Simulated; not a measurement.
# CaTl3: convergence and cost, part 2 of 2

The task, for CaTl3: see how the mixing step moves the results, then test the length of the Broyden history.

DFT PBE, scalar-relativistic, plane waves, PAW. The steps go on from the part before.

### 8 The sweep of the mixing step side by side

All start from plain superposed atomic densities.

```
mixing step  converged  SCF cycles  energy above the lowest (meV/atom)  CPU time
       0.02        yes           9                                0.00      14 s
        0.1        yes           8                                0.00      13 s
        0.6        yes           7                                0.00      12 s
        0.8        yes           8                                0.00      13 s
          1        yes           8                                0.00      15 s
```

CPU times come from a shared host, so they are rough.

Residual dr2 (eV) at cycles 1, 3, 5 and 9:

```
mixing step        1        3        5        9
       0.02  6.7e-01  4.0e-02  5.3e-04  2.4e-08
        0.1  6.7e-01  9.4e-03  1.1e-04     done
        0.6  6.7e-01  9.0e-03  1.8e-05     done
        0.8  6.7e-01  7.8e-03  2.0e-05     done
          1  6.7e-01  6.6e-03  7.8e-05     done
```

### 9 Length of the Broyden history set to 1

input.yaml reads:

```yaml
crystal:
  lattice:
    - [4.794, 0.0, 0.0]
    - [0.0, 4.794, 0.0]
    - [0.0, 0.0, 4.794]
  atoms:
    - { symbol: Ca, position: [0.0, 0.0, 0.0] }
    - { symbol: Tl, position: [0.0, 0.5, 0.5] }
    - { symbol: Tl, position: [0.5, 0.0, 0.5] }
    - { symbol: Tl, position: [0.5, 0.5, 0.0] }
basis:
  ecutwfc: 420
kpoints:
  mp_grid: { grid: [10, 10, 10] }
hamiltonian:
  xc: pbe
scf:
  occupations: { method: gaussian, width: 0.1 }
  mixing: { ndim: 1, algorithm: broyden }
  max_iter: 120
  lower_state_search: "off"
  initial_density: { chi_scale: 0, normalization: atom }
output:
  forces: true
  stress: true
  eigenvalues: true
```

Log (excerpt; [...] marks lines left out):

```text
Warning: RAYON_NUM_THREADS=2 ignored (pool sized by the plan → 2); use --threads N
[...]
Pseudopotentials: kind: paw
Pseudopotential: Ca, paw, valence charge 10, recommended cutoff 420 eV (normal), Ca.paw
Pseudopotential: Tl, paw, valence charge 13, recommended cutoff 420 eV (normal), Tl.paw
Functional definition: PBE
[...]
Crystal: 4 atoms, lattice volume = 110.178 Å³
Basis set: ecut = 420 eV, 2109 PW (Γ), exchange–correlation on 72×72×72 points (8 copies of the dense FFT grid, shifted against one another)
Bands: 30, of which v1, the nominal top of the filled ones, is band 25 counted from 1 (24 counted from 0)
Symmetry: 48 space group operations
Space group: Pm-3m (ITA 221), of the structure as read, at distance tolerance 4.8e-5 Å
k-points: 56 of 1000
[...]
SCF iter   1: F=—  HF=-36150.430645 eV  |F-HF|=—  |Δ(HF+E_count)|=         —  Δρ=1.93e-2  dr2=6.70e-1  ethr=3.10e-3  ⟨swp⟩=8.1  Hψ=7772  notcnv=0
[...]
SCF converged after 12 iterations
Stability not checked: this state was not tested for a lower state beside it, because the mixer in use, unlike msr1, does not test its closes by its own steps (another_mixer; see scf.mixing.algorithm and scf.lower_state_search)
Free energy (F): -36150.224895 eV
[...]
E sigma→0 (E₀):  -36150.219500 eV
Entropy (-TS):   -0.010791 eV (-2.698 meV/atom)
Fermi energy:    10.355131 eV
[...]
--- Forces (eV/Å), atoms counted from 1 ---
  atom   1  Ca    -0.00000000     0.00000000     0.00000000
  atom   2  Tl     0.00000000    -0.00000000     0.00000000
  atom   3  Tl    -0.00000000    -0.00000000     0.00000000
  atom   4  Tl     0.00000000     0.00000000     0.00000000
[...]
--- Stress (GPa, compression-positive) ---
        2.094675       0.000000      -0.000000
        0.000000       2.094675       0.000000
        0.000000      -0.000000       2.094675
  P = ⅓ Tr σ = 2.0947 GPa (20.947 kbar)
--- Band table (eV; the first three rows and the last of 56) ---
[...]
```

It took 7.5 s on 2 threads of an Arm CPU, shared host; peak memory 0.42 GiB.

Read-out: -9037.5549 eV/atom at zero smearing, pressure 2.09 GPa and no gap on the mesh.

### 10 Length of the Broyden history: 2

input.yaml, as its differences from that of step 9:

```diff
@@ -18,3 +18,3 @@
   occupations: { method: gaussian, width: 0.1 }
-  mixing: { ndim: 1, algorithm: broyden }
+  mixing: { ndim: 2, algorithm: broyden }
   max_iter: 120
```

Log (excerpt; [...] marks lines left out):

```text
Warning: RAYON_NUM_THREADS=2 ignored (pool sized by the plan → 2); use --threads N
[...]
[... 4 set-up lines as earlier in the session ...]
[...]
Crystal: 4 atoms, lattice volume = 110.178 Å³
Basis set: ecut = 420 eV, 2109 PW (Γ), exchange–correlation on 72×72×72 points (8 copies of the dense FFT grid, shifted against one another)
Bands: 30, of which v1, the nominal top of the filled ones, is band 25 counted from 1 (24 counted from 0)
[... 2 set-up lines as earlier in the session ...]
k-points: 56 of 1000
[...]
SCF iter   1: F=—  HF=-36150.430645 eV  |F-HF|=—  |Δ(HF+E_count)|=         —  Δρ=1.93e-2  dr2=6.70e-1  ethr=3.10e-3  ⟨swp⟩=8.1  Hψ=7772  notcnv=0
[...]
SCF converged after 11 iterations
Stability not checked: this state was not tested for a lower state beside it, because the mixer in use, unlike msr1, does not test its closes by its own steps (another_mixer; see scf.mixing.algorithm and scf.lower_state_search)
Free energy (F): -36150.224895 eV
[...]
E sigma→0 (E₀):  -36150.219499 eV
Entropy (-TS):   -0.010792 eV (-2.698 meV/atom)
Fermi energy:    10.355125 eV
[...]
--- Forces (eV/Å), atoms counted from 1 ---
  atom   1  Ca    -0.00000000     0.00000000    -0.00000000
  atom   2  Tl     0.00000000     0.00000000    -0.00000000
  atom   3  Tl     0.00000000    -0.00000000     0.00000000
  atom   4  Tl     0.00000000    -0.00000000     0.00000000
[...]
--- Stress (GPa, compression-positive) ---
        2.094755      -0.000000       0.000000
       -0.000000       2.094755       0.000000
        0.000000       0.000000       2.094755
  P = ⅓ Tr σ = 2.0948 GPa (20.948 kbar)
--- Band table (eV; the first three rows and the last of 56) ---
[...]
```

Run time: 7.9 s. Hardware: 2 threads of an Arm CPU, shared host; peak memory 0.42 GiB.

Result: -9037.5549 eV/atom at zero smearing, pressure 2.09 GPa and no gap on the mesh.

### 11 Length of the Broyden history set to 3

input.yaml, as its differences from that of step 10:

```diff
@@ -18,3 +18,3 @@
   occupations: { method: gaussian, width: 0.1 }
-  mixing: { ndim: 2, algorithm: broyden }
+  mixing: { ndim: 3, algorithm: broyden }
   max_iter: 120
```

Log (excerpt; [...] marks lines left out):

```text
Warning: RAYON_NUM_THREADS=2 ignored (pool sized by the plan → 2); use --threads N
[...]
[... 4 set-up lines as earlier in the session ...]
[...]
Crystal: 4 atoms, lattice volume = 110.178 Å³
Basis set: ecut = 420 eV, 2109 PW (Γ), exchange–correlation on 72×72×72 points (8 copies of the dense FFT grid, shifted against one another)
Bands: 30, of which v1, the nominal top of the filled ones, is band 25 counted from 1 (24 counted from 0)
[... 2 set-up lines as earlier in the session ...]
k-points: 56 of 1000
[...]
SCF iter   1: F=—  HF=-36150.430645 eV  |F-HF|=—  |Δ(HF+E_count)|=         —  Δρ=1.93e-2  dr2=6.70e-1  ethr=3.10e-3  ⟨swp⟩=8.1  Hψ=7772  notcnv=0
[...]
SCF converged after 10 iterations
Stability not checked: this state was not tested for a lower state beside it, because the mixer in use, unlike msr1, does not test its closes by its own steps (another_mixer; see scf.mixing.algorithm and scf.lower_state_search)
Free energy (F): -36150.224895 eV
[...]
E sigma→0 (E₀):  -36150.219499 eV
Entropy (-TS):   -0.010792 eV (-2.698 meV/atom)
Fermi energy:    10.355120 eV
[...]
--- Forces (eV/Å), atoms counted from 1 ---
  atom   1  Ca    -0.00000000     0.00000000    -0.00000000
  atom   2  Tl     0.00000000    -0.00000000    -0.00000000
  atom   3  Tl     0.00000000    -0.00000000     0.00000000
  atom   4  Tl     0.00000000     0.00000000     0.00000000
[...]
--- Stress (GPa, compression-positive) ---
        2.094640      -0.000000      -0.000000
        0.000000       2.094640       0.000000
        0.000000      -0.000000       2.094640
  P = ⅓ Tr σ = 2.0946 GPa (20.946 kbar)
--- Band table (eV; the first three rows and the last of 56) ---
[...]
```

It took 7.5 s on 2 threads of an Arm CPU, shared host; peak memory 0.42 GiB.

This run gives -9037.5549 eV/atom at zero smearing, pressure 2.09 GPa and no gap on the mesh.

### 12 Length of the Broyden history set to 16

input.yaml, as its differences from that of step 11:

```diff
@@ -18,3 +18,3 @@
   occupations: { method: gaussian, width: 0.1 }
-  mixing: { ndim: 3, algorithm: broyden }
+  mixing: { ndim: 16, algorithm: broyden }
   max_iter: 120
```

Log (excerpt; [...] marks lines left out):

```text
Warning: RAYON_NUM_THREADS=2 ignored (pool sized by the plan → 2); use --threads N
[...]
[... 4 set-up lines as earlier in the session ...]
[...]
Crystal: 4 atoms, lattice volume = 110.178 Å³
Basis set: ecut = 420 eV, 2109 PW (Γ), exchange–correlation on 72×72×72 points (8 copies of the dense FFT grid, shifted against one another)
Bands: 30, of which v1, the nominal top of the filled ones, is band 25 counted from 1 (24 counted from 0)
[... 2 set-up lines as earlier in the session ...]
k-points: 56 of 1000
[...]
SCF iter   1: F=—  HF=-36150.430645 eV  |F-HF|=—  |Δ(HF+E_count)|=         —  Δρ=1.93e-2  dr2=6.70e-1  ethr=3.10e-3  ⟨swp⟩=8.1  Hψ=7772  notcnv=0
[...]
SCF converged after 9 iterations
Stability not checked: this state was not tested for a lower state beside it, because the mixer in use, unlike msr1, does not test its closes by its own steps (another_mixer; see scf.mixing.algorithm and scf.lower_state_search)
Free energy (F): -36150.224895 eV
[...]
E sigma→0 (E₀):  -36150.219499 eV
Entropy (-TS):   -0.010792 eV (-2.698 meV/atom)
Fermi energy:    10.355118 eV
[...]
--- Forces (eV/Å), atoms counted from 1 ---
  atom   1  Ca    -0.00000000    -0.00000000     0.00000000
  atom   2  Tl     0.00000000     0.00000000     0.00000000
  atom   3  Tl    -0.00000000    -0.00000000     0.00000000
  atom   4  Tl     0.00000000     0.00000000     0.00000000
[...]
--- Stress (GPa, compression-positive) ---
        2.094517      -0.000000      -0.000000
        0.000000       2.094517       0.000000
        0.000000       0.000000       2.094517
  P = ⅓ Tr σ = 2.0945 GPa (20.945 kbar)
--- Band table (eV; the first three rows and the last of 56) ---
[...]
```

Run time: 6.7 s. Hardware: 2 threads of an Arm CPU, shared host; peak memory 0.42 GiB.

Read-out: -9037.5549 eV/atom at zero smearing, pressure 2.09 GPa and no gap on the mesh.

### 13 What the length of the Broyden history changes

All start from plain superposed atomic densities. The mixer is switched to Broyden's for this series.

```
length of the Broyden history  converged  SCF cycles  energy above the lowest (meV/atom)  CPU time
                            1        yes          12                                0.00      15 s
                            2        yes          11                                0.00      16 s
                            3        yes          10                                0.00      15 s
                           16        yes           9                                0.00      13 s
```

CPU times come from a shared host, so they are rough.

Residual dr2 (eV) at cycles 1, 3, 5 and 9:

```
length of the Broyden history        1        3        5        9
                            1  6.7e-01  1.2e-02  2.4e-04  1.0e-06
                            2  6.7e-01  1.2e-02  1.7e-04  2.3e-07
                            3  6.7e-01  1.2e-02  7.2e-05  6.9e-08
                           16  6.7e-01  1.2e-02  7.2e-05  2.2e-08
```

### 14 Outcome

The summary covers parts 1 to 2.

| quantity | value |
| --- | --- |
| fewest cycles, mixing step | 7 with 0.6 |
| fewest cycles, length of the Broyden history | 9 with 16 |

For the mixing step, the fewest cycles, 7, come with 0.6; the most, 9, with 0.02. All converged runs end on the same energy: here the setting changes the path, not the answer. The default mixer learns its step from the history of residuals, so the typed step mostly sets the first cycles. For the length of the Broyden history, the fewest cycles, 9, come with 16; the most, 12, with 1. Spin-orbit coupling is left out for Tl.
